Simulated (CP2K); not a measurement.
CuPd (Skaergaardite) under changes of volume

One of the cells (13.339 Å³/atom); the others are scaled copies at fixed shape and fractional positions:

```xyz
2
Lattice="2.9880 0.0000 0.0000 0.0000 2.9880 0.0000 0.0000 0.0000 2.9880" Properties=species:S:1:pos:R:3 pbc="T T T"
Pd    1.4940    1.4940    1.4940
Cu    0.0000    0.0000    0.0000
```

| Quantity | Value |
| --- | --- |
| Program | CP2K 2026.2 |
| Functional | PBEsol |
| Potentials or basis | POTENTIAL_UZH Pd GTH-PBE-q18, Cu GTH-PBE-q11; TZVP-MOLOPT-PBE-GTH basis |
| Density cutoff | 6803 eV |
| k mesh | 9 × 9 × 9 |
| Occupations | fermi-dirac, width 0.1 eV |
| Spin | no spin polarisation |

| volume (Å³/atom) | energy over the lowest point (meV/atom) | pressure (GPa) |
| --- | --- | --- |
| 12.538 | 17.15 | 9.8 |
| 12.805 | ? | ? |
| 13.072 | 0.00 | 1.0 |
| 13.339 | 0.54 | -2.7 |
| 13.605 | 7.93 | -6.0 |
| 13.872 | 20.38 | -8.8 |
| 14.139 | 37.30 | -11.3 |

Q: What does the run at 12.805 Å³/atom give?

A: Energy over the lowest point 4.91 meV/atom; pressure 5.1 GPa.

Worked out: A Birch-Murnaghan fit of order 3 (a polynomial in V^(-2/3)) to the other rows has its minimum at 13.15 Å³/atom with B0 = V·E''(V) = 183 GPa and B' = 3.4. It gives 4.97 meV/atom at 12.805 Å³/atom, against the run's 4.91, and -dE/dV = 5.2 GPa, against 5.1.

Energies are extrapolated to zero smearing.

Caveats: the potentials were made for another functional, which shifts forces and pressure; the basis of atomic orbitals isn't converged, which shifts pressures, moduli and gaps.

Cost: 7 timed runs behind this (PBEsol single point; inputs of 2 atoms) took 2.7 to 4.3 min of wall time each (median 3 min), on one thread of Arm Neoverse N1. Launch command: `OMP_NUM_THREADS=1 cp2k.psmp -i cupd_eos.inp -o cupd_eos.out`. The hosts were shared, so the times are rough.
